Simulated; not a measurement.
**Ideal shear of a crystal plane in Al₃Cu**

Computed with DFT PBEsol, scalar-relativistic, plane waves, PAW. Settings: plane waves to 420 eV, k-mesh 17×17×3 (Γ-centred), Gaussian smearing 0.15 eV. No spin polarisation. Energies are free energies at this smearing, counted from the undisturbed cell; pressure is positive in compression.

Zero of the scan (relaxed at this level; it needn't be the usual structure):

```
CELL_PARAMETERS angstrom
-2.77968 0.00000 0.00000
0.00000 -2.77968 0.00000
0.00000 0.00000 15.20591
ATOMIC_POSITIONS crystal
Al 0.00000 0.00000 0.06985
Al 0.00000 0.00000 0.56985
Al 0.50000 0.50000 0.93019
Al 0.50000 0.50000 0.43019
Al 0.50000 0.50000 0.20951
Al 0.50000 0.50000 0.70951
Cu 0.00000 0.00000 0.81985
Cu 0.00000 0.00000 0.31985
```

The cut lies on the cell's a–b face, a (0 0 1) plane (indices in the standard cell, whose axes needn't be the Cartesian ones shown) of area 7.73 Å², between layers 2.12 Å apart. Vector c is tilted by f times 1·a + 0·b (length 2.780 Å) with the atoms' Cartesian places fixed: one unrelaxed fault a cell. The traction is dγ/du, the slope of γ against the slip u in Å. Some rows repeat others by symmetry and weren't run.

| f | γ (mJ/m²) | traction (GPa) |
| --- | --- | --- |
| 0.0000 | 0 | 0.0 |
| 0.1000 | 52 | 3.6 |
| 0.2000 | 192 | 6.3 |
| 0.3000 | 382 | 6.9 |
| 0.4000 | 548 | 4.5 |
| 0.5000 | 612 | -0.1 |
| 0.6000 | 548 | -4.5 |
| 0.7000 | 382 | -6.9 |
| 0.8000 | 192 | -6.3 |
| 0.9000 | 52 | -3.6 |

Q: Read off the first barrier and the stress needed to climb it, and compare with Frenkel's sinusoid.

A: The first sampled maximum lies at f = 0.500, a slip of 1.39 Å, with γ ≈ 612 mJ/m², which stands in for the unstable fault energy γ_us, and the steepest sampled slope before it is 6.9 GPa. A sinusoid γ = γ_us sin²(πu/λ) with its maximum there has λ = 2.78 Å and a largest slope πγ_us/λ = 6.9 GPa (1 mJ/m² per Å = 0.01 GPa).

Q: Is there a metastable fault on this line?

A: Apart from points where γ returns to about zero, no local minimum shows among the samples, so at this sampling the line offers no fault for a dislocation to split on; a fault can still lie off the line.

The cut is rigid; relaxing the faces lowers these energies and usually the stresses.

In a metal these slopes depend on the k mesh and the smearing.

Cost: 6 runs of about 9.1 core-minutes in all, on Arm Neoverse V2 (shared hosts).